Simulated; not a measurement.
# TlSbTe2: stress in a strained cell, part 2 of 2

Aim: deform TlSbTe2 (zz strain of -1 %) and compute stress, forces and field gradients with LAPW, PAW and all-electron datasets made for the crystal.

DFT PBEsol; a database cell (COD). «Crystal datasets» are all-electron PAW datasets made for this crystal.

### Step 5. All-electron PAW on datasets made for the crystal

Input file input.yaml:

```yaml
crystal:
  lattice:
    - [2.2124994778, 1.2773871691, 7.6899933]
    - [-2.2124994778, 1.2773871691, 7.6899933]
    - [0.0, -2.5547743382, 7.6899933]
  atoms:
    - { symbol: Tl, position: [0.0, 0.0, 0.0] }
    - { symbol: Sb, position: [0.5, 0.5, 0.5] }
    - { symbol: Te, position: [0.243, 0.243, 0.243] }
    - { symbol: Te, position: [0.757, 0.757, 0.757] }
kpoints:
  mp_grid: { grid: [9, 9, 9] }
scf:
  occupations: { method: fermi_dirac, width: 0.05 }
hamiltonian:
  xc: pbesol
  pseudopotentials: { kind: all_electron, datasets: crystal }
output:
  forces: true
  stress: true
  eigenvalues: true
  efg: { contact_densities: true }
```

Started as:

```sh
dft run input.yaml --threads 1 --pin off --max-ram 4096MiB --backend cpu --events-out ev --progress --plain --runs-dir out
```

The program printed:

```text
basis.fft_grid_basis auto: the FFT boxes are laid along the combinations [[1, 0, -1], [0, 1, -1], [0, 0, 1]] of the cell's own vectors, 4.425, 4.425 and 8.103 Å long. The dense box has 24×24×45 points. Along the cell's own vectors, as sized, it would have 45×45×45, 3.52 times as many. Of the 12 symmetry operations that the crystal satisfies within crystal.symmetry.tolerance (time reversal apart; of a slab, those that keep its plane) the dense box along the cell's own vectors carries 12, and the one as laid loses 8 of those. basis.fft_grid_basis: typed keeps the cell's own vectors: state it where this run's energies or levels are differenced outside the engine with another run's, or held beside a run that keeps those vectors.
hamiltonian.pseudopotentials.datasets: crystal makes datasets for this crystal and solves the spheres of its atoms anew in each pass: cutoff 240.0 eV, the density's 960.0 eV; for an error of 0.50 meV an atom under PBE, 2.0 meV for the cell; an energy difference from a run of another recipe may be off by several times the error for the cell, under r2SCAN by more, where some 0.1 meV an atom stays at smaller errors; Sb in spheres of 1.376 Å, 5 of its electrons in bands, 10 on its site; Te in spheres of 1.376 Å, 6 of its electrons in bands, 10 on its site; Tl in spheres of 1.376 Å, 13 of its electrons in bands; only band paths and densities of states list, in semicore columns, the levels of the semicore shells that are solved separately: 4d of Sb, 4d of Te
band count auto-derived: 21 (N_el = 30.0; filled up to band 15; 19 by the electrons, moments and atoms)
Sb, Te, Tl: output.efg is read without spin–orbit coupling, which moves field gradients at and beside such atoms by some per cent and up to a factor of two; PAW files take it under magnetization.noncollinear and magnetization.spin_orbit
Engine: dft
Pseudopotentials: kind: all_electron
Pseudopotential: Tl, paw, valence charge 13, recommended cutoff 240 eV (normal), Koelling and Harmon's equation, gaussian nucleus
Pseudopotential: Sb, paw, valence charge 15, recommended cutoff 240 eV (normal), Koelling and Harmon's equation, gaussian nucleus
Pseudopotential: Te, paw, valence charge 16, recommended cutoff 240 eV (normal), Koelling and Harmon's equation, gaussian nucleus
Functional definition: PBEsol
  exchange = pbesol_x
  correlation = pbesol_c
Crystal: 4 atoms, lattice volume = 130.402 Å³
Basis set: ecut = 240 eV, 1117 PW (Γ), FFT grids on a1−a3, a2−a3, a3, exchange–correlation on 48×48×90 points (8 copies of the dense FFT grid, shifted against one another)
Bands: 21, of which v1, the nominal top of the filled ones, is band 15 counted from 1 (14 counted from 0)
Symmetry: 12 space group operations
Space group: R-3m (ITA 166), of the structure as read, at distance tolerance 5.1e-5 Å
k-points: 85 of 729
Non-local potential: Tl, projectors of the file, l = 0: 1, l = 1: 1, l = 2: 2
Non-local potential: Sb, projectors of the file, l = 0: 1, l = 1: 1
Non-local potential: Te, projectors of the file, l = 0: 1, l = 1: 1
PAW form: soft (Blöchl's): semilocal exchange-correlation on the pseudo side does not see the compensation charge
PAW one-centre angular grid: Tl, 590 points (default); XC on its mesh's 1811 points in the sphere
PAW one-centre angular grid: Sb, 110 points (default); XC on its mesh's 1863 points in the sphere
PAW one-centre angular grid: Te, 110 points (default); XC on its mesh's 1857 points in the sphere
Initial density: superposition of atomic densities (neutral atoms: chi_scale 0, normalization atom)
Initial wavefunctions: pseudopotential atomic-orbital guess
Functional: x = pbesol(κ = 0.804, μ = 0.12345679012345678), c = pbesol(β = 0.046)
iter 1 solved again at ethr=1.66e-3 eV; its pass at ethr=1.00e-1 eV (dr2=4.98e-1 eV) is discarded
SCF iter   1: F=—  HF=-1096532.452832 eV  |F-HF|=—  |Δ(HF+E_count)|=         —  Δρ=1.53e-2  dr2=6.38e-1  ethr=1.66e-3  ⟨swp⟩=5.4  Hψ=11761  notcnv=0
preconditioner: auto → Kerker (q_TF=auto, 2.136 Å⁻¹)  [metal: Δε(μ)=0.030 eV  Ē_g=9.943 eV  σ=0.050 eV  W_gap=0.15  n_scr=28 (ndim 8)  ℏωp=17.8 eV  f_vac=0.000  D(μ)=0.03/eV (n_scr^D=0)]
SCF iter   2: F=—  HF=-1096532.321599 eV  |F-HF|=—  |Δ(HF+E_count)|=   1.31e-1  Δρ=8.42e-3  dr2=1.72e-1  ethr=1.66e-3  ⟨swp⟩=3.1  Hψ=3827  notcnv=0  defer=1
iter 3 solved again at ethr=2.29e-5 eV; its pass at ethr=5.73e-4 eV (dr2=6.86e-3 eV) is discarded
SCF iter   3: F=—  HF=-1096532.277148 eV  |F-HF|=—  |Δ(HF+E_count)|=   4.45e-2  Δρ=2.18e-3  dr2=6.79e-3  ethr=2.29e-5  ⟨swp⟩=2.1  Hψ=8271  notcnv=0  defer=2
SCF iter   4: F=—  HF=-1096532.275554 eV  |F-HF|=—  |Δ(HF+E_count)|=   1.59e-3  Δρ=1.16e-3  dr2=2.23e-3  ethr=2.26e-5  ⟨swp⟩=2.0  Hψ=3077  notcnv=0  defer=2
SCF iter   5: F=—  HF=-1096532.275386 eV  |F-HF|=—  |Δ(HF+E_count)|=   1.68e-4  Δρ=2.32e-4  dr2=9.63e-5  ethr=7.44e-6  ⟨swp⟩=2.9  Hψ=4352  notcnv=0  defer=3
SCF iter   6: F=—  HF=-1096532.275402 eV  |F-HF|=—  |Δ(HF+E_count)|=   1.65e-5  Δρ=8.92e-5  dr2=2.08e-5  ethr=3.21e-7  ⟨swp⟩=3.0  Hψ=3811  notcnv=0  defer=3
SCF iter   7: F=—  HF=-1096532.275406 eV  |F-HF|=—  |Δ(HF+E_count)|=   3.63e-6  Δρ=4.14e-5  dr2=4.13e-6  ethr=6.92e-8  ⟨swp⟩=2.9  Hψ=3194  notcnv=0  defer=2
SCF iter   8: F=—  HF=-1096532.275406 eV  |F-HF|=—  |Δ(HF+E_count)|=   3.17e-7  Δρ=1.78e-5  dr2=9.63e-7  ethr=1.38e-8  ⟨swp⟩=3.0  Hψ=3320  notcnv=0  defer=1
SCF iter   9: F=—  HF=-1096532.275406 eV  |F-HF|=—  |Δ(HF+E_count)|=   1.80e-7  Δρ=4.69e-6  dr2=1.25e-7  ethr=3.21e-9  ⟨swp⟩=3.0  Hψ=3444  notcnv=0  defer=1
SCF iter  10: F=-1096532.275406 eV  HF=-1096532.275406 eV  |F-HF|=6.29e-9  |Δ(HF+E_count)|=   2.56e-9  Δρ=2.07e-6  dr2=1.40e-8  ethr=4.16e-10  ⟨swp⟩=3.0  Hψ=3240  notcnv=0  defer=2
SCF 1 converged in 10 iterations: F = -1096532.275408 eV  dr2 = 1.40e-8
  Residual-converged pass: ⟨swp⟩=3.5  Hψ=3947  notcnv=0  max |occ|·‖R‖ = 6.5e-6 eV (tolerance 6.7e-6 eV)  dr2=1.27e-8  dr2_onsite=3.01e-9  max |Δocc| = 4.7e-8
SCF converged after 10 iterations
Free energy (F): -1096532.275408 eV
Harris-Foulkes:  -1096532.275408 eV  (|F-HF|=6.29e-9)
Internal energy: -1096532.275043 eV  (E = F + TS)
E sigma→0 (E₀):  -1096532.275226 eV
Entropy (-TS):   -0.000364 eV (-0.091 meV/atom)
Past the cutoff: the bands carry plane waves up to 1.75 times it, of which those up to 1.5 times it add -0.000191 eV an atom, each by itself; the spheres take 0.000316 eV an atom off the energy for waves past 1.75 times it
By the cutoff:   a pressure is off by up to 0.006 GPa (1.2 times the spheres' own share and the shells' term, over an atom's volume, and 0.004 GPa: a bound that held against runs at twice the plane waves)
Past the cutoffs: a stress includes 0.0010 GPa for waves and charges beyond them, in addition to the slope of what the spheres take
In the spheres:  the bands' charges fall short by 2.4e-6 e at most (sound up to 1e-3), those of shells solved beside the bands by 1.1e-6 e (sound up to 5e-4)
Fermi energy:    11.771930 eV
--- Per-component energies (eV) ---
  The terms above E_closure are by the made datasets' own strengths, without shells solved beside the bands.
--- Forces (eV/Å), atoms counted from 1 ---
  atom   1  Tl     0.00000000     0.00000000    -0.00000000
  atom   2  Sb     0.00000000    -0.00000000    -0.00000000
  atom   3  Te     0.00000000    -0.00000000    -0.25475092
  atom   4  Te     0.00000000     0.00000000     0.25475092
  max |Σ_I F_I| component: 5.55e-17 eV/Å
--- Stress (GPa, compression-positive) ---
       -0.570930       0.000000       0.000000
        0.000000      -0.570930      -0.000000
        0.000000      -0.000000      -0.912038
  P = ⅓ Tr σ = -0.6846 GPa (-6.846 kbar)
  It holds what live shells' own plane waves past their cutoff add
--- PAW observables at the nuclei: V_zz in 10²¹ V/m², potentials from the cell's mean, atoms counted from 1 ---
  atom   1  Tl V_zz =    -4.608196   η = 0.0000   by run symmetry: allowed
            electrostatic potential = -17129.112882 V   contact ρ = 15254504.328794 e/Å³
  atom   2  Sb V_zz =    -1.010989   η = 0.0000   by run symmetry: allowed
            electrostatic potential = -8406.344223 V   contact ρ = 1348125.864283 e/Å³
  atom   3  Te V_zz =    +0.372683   η = 0.0000   by run symmetry: allowed
            electrostatic potential = -8646.456537 V   contact ρ = 1466495.261982 e/Å³
  atom   4  Te V_zz =    +0.372683   η = 0.0000   by run symmetry: allowed
            electrostatic potential = -8646.456537 V   contact ρ = 1466495.261982 e/Å³
--- Band table (eV; the first three rows and the last of 85) ---
  k-point 0: bands = ["-1.1172", "0.4137", "0.4743", "0.4743", "0.5171", "0.5356", "0.5356", "3.0251", "6.6343", "9.4881", "9.5625", "9.5625", "10.3797", "10.3797", "11.7339", "11.8050", "12.3560", "12.3560", "15.8246"]
  k-point 1: bands = ["-1.0157", "0.2808", "0.4796", "0.5168", "0.5235", "0.5368", "0.6719", "3.0630", "6.3059", "9.1416", "9.3292", "9.4413", "10.1799", "10.3103", "11.0531", "12.4583", "12.6348", "13.3259", "15.1817"]
  k-point 2: bands = ["-0.7264", "0.1889", "0.4890", "0.5103", "0.5393", "0.5438", "0.8920", "3.0752", "5.7960", "7.8473", "8.8994", "9.2741", "10.0932", "10.2478", "10.9537", "12.7317", "13.2085", "13.3160", "15.4108"]
  k-point 84: bands = ["-0.8897", "0.1071", "0.4741", "0.4797", "0.5270", "0.5352", "0.5368", "3.7471", "5.6570", "8.7521", "9.2524", "9.4850", "10.4397", "10.9462", "11.3657", "12.4377", "12.6232", "12.6612", "15.1847"]
```

Run time: 33 s. Hardware: 1 thread of Arm Neoverse V1, shared host; peak memory 1 GiB.

Read from it: pressure -0.68 GPa; largest force 0.255 eV/Å; Vzz Tl1 -4.61 (η = 0.00), Sb2 -1.01 (η = 0.00), Te3 0.37 (η = 0.00) (10²¹ V/m²).

### Step 6. Stress and forces compared

Stress (GPa, compression positive):

| method | xx | yy | zz | yz | xz | xy |
| --- | --- | --- | --- | --- | --- | --- |
| LAPW | -0.57 | -0.57 | -0.91 | 0.00 | 0.00 | 0.00 |
| PAW | -0.58 | -0.58 | -0.92 | 0.00 | 0.00 | 0.00 |
| crystal datasets | -0.57 | -0.57 | -0.91 | 0.00 | 0.00 | 0.00 |

Forces (eV/Å):

| atom | LAPW x | LAPW y | LAPW z | PAW x | PAW y | PAW z | crystal datasets x | crystal datasets y | crystal datasets z |
| --- | --- | --- | --- | --- | --- | --- | --- | --- | --- |
| Tl1 | 0.000 | 0.000 | 0.000 | 0.000 | 0.000 | 0.000 | 0.000 | 0.000 | 0.000 |
| Sb2 | 0.000 | 0.000 | 0.000 | 0.000 | 0.000 | 0.000 | 0.000 | 0.000 | 0.000 |
| Te3 | 0.000 | 0.000 | -0.255 | 0.000 | 0.000 | -0.256 | 0.000 | 0.000 | -0.255 |
| Te4 | 0.000 | 0.000 | 0.255 | 0.000 | 0.000 | 0.256 | 0.000 | 0.000 | 0.255 |

| method | pressure (GPa) | gap on the k mesh (eV) | largest force (eV/Å) | Vzz Tl1 (10²¹ V/m²) | Vzz Sb2 (10²¹ V/m²) | Vzz Te3 (10²¹ V/m²) | SCF cycles, by the record's count |
| --- | --- | --- | --- | --- | --- | --- | --- |
| LAPW | -0.68 | 0.07 | 0.255 | – | – | – | 12 |
| PAW | -0.70 | – | 0.256 | -4.50 | -1.02 | 0.39 | 7 |
| crystal datasets | -0.68 | – | 0.255 | -4.61 | -1.01 | 0.37 | 10 |

### Step 7. Outcome

What follows sums up all 2 parts.

```
                                 quantity                                              value
                                 pressure  LAPW -0.68, PAW -0.70, crystal datasets -0.68 GPa
largest shear or deviatoric stress (LAPW)                                           0.23 GPa
```

In words: The largest part of the stress beyond the pressure is 0.23 GPa in size, in the zz component; the atoms are carried along and not relaxed. No run of the undeformed cell stands beside it, so pressure and stress hold what the given cell had before the change, as far as its symmetry allows. PAW: stress within 0.02 GPa of LAPW, forces within 2 meV/Å. Crystal datasets: stress within 0.01 GPa of LAPW, forces within 1 meV/Å. Spin-orbit coupling is left out, though the cell holds Tl; in elements this heavy it can shift bands and gaps by tenths of an eV.
